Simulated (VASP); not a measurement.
The system is VS2.

```
V S
1.0
     3.26967    0.00000    0.00000
    -1.63483    2.83161    0.00000
     0.00000    0.00000    5.93307
V S
1 2
Direct
  0.00000 0.00000 0.00000
  0.33333 0.66667 0.23938
  0.66667 0.33333 0.76062
```

The cell is a database's computed one.

- Program: VASP 6.6.1
- Task: relaxation of cell and atoms
- Functional: BLYP
- Potentials or basis: VASP PAW PBE potentials, release 64 (V_sv, S)
- Cutoff: 600 eV
- k mesh: 7 × 7 × 4
- Occupations: fermi-dirac, width 0.05 eV
- Spin: collinear spin, ferromagnetic start
- Starting moments: [2.0, 0.0, 0.0] μB

At the start: pressure 4.6 GPa; volume 18.31 Å³/atom.

Where does the relaxation end?

Over 16 steps the energy falls by 28.6 meV/atom and the volume is 22.12 Å³/atom (+20.8 %); space group P-3m1 (No. 164, to 0.05 Å); moment 0.72 μB per cell.

Step by step:
```csv
step,energy change (eV),largest force (eV/Å),pressure (GPa),volume (Å³)
1,0.0000,0.4130,4.63,54.93
2,0.0006,0.7735,-3.57,59.24
3,-0.0342,0.2074,0.15,57.01
4,-0.0342,0.1970,0.26,56.96
5,-0.0385,0.1755,0.25,57.28
6,-0.0495,0.1110,0.16,58.23
7,-0.0636,0.0198,0.23,60.15
8,-0.0677,0.2978,0.85,64.04
9,-0.0708,0.2385,0.51,64.51
10,-0.0748,0.1260,-0.12,65.42
11,-0.0756,0.0864,-1.23,67.25
12,-0.0764,0.0073,-0.74,66.45
13,-0.0786,0.0063,-0.64,66.44
14,-0.0836,0.0010,-0.33,66.40
15,-0.0841,0.0209,0.44,66.29
16,-0.0857,0.0047,0.04,66.35
```

Final structure:
```xyz
3
Lattice="3.2972 0.0000 0.0000 -1.6486 2.8554 0.0000 0.0000 0.0000 7.0475" Properties=species:S:1:pos:R:3 pbc="T T T"
V     0.0000    0.0000    0.0000
S     0.0000    1.9036    1.4513
S     1.6486    0.9518    5.5962
```

Caveat: the volume moved by over 15 % at a fixed basis, so the end points are rough; the PAW data sets were made with another functional, which shifts forces and pressure a little; this functional lacks dispersion, which binds the layers, so the pressure and a relaxed spacing across them are unreliable, and here the layers came unbound.

The BLYP cell relaxation behind this (3 atoms in its input) took 22 min on one MPI rank of Intel Xeon Platinum 8175M (Skylake/Cascade Lake). The command was `mpirun -np 1 vasp_std > vasp.out`. The host was shared with other jobs.
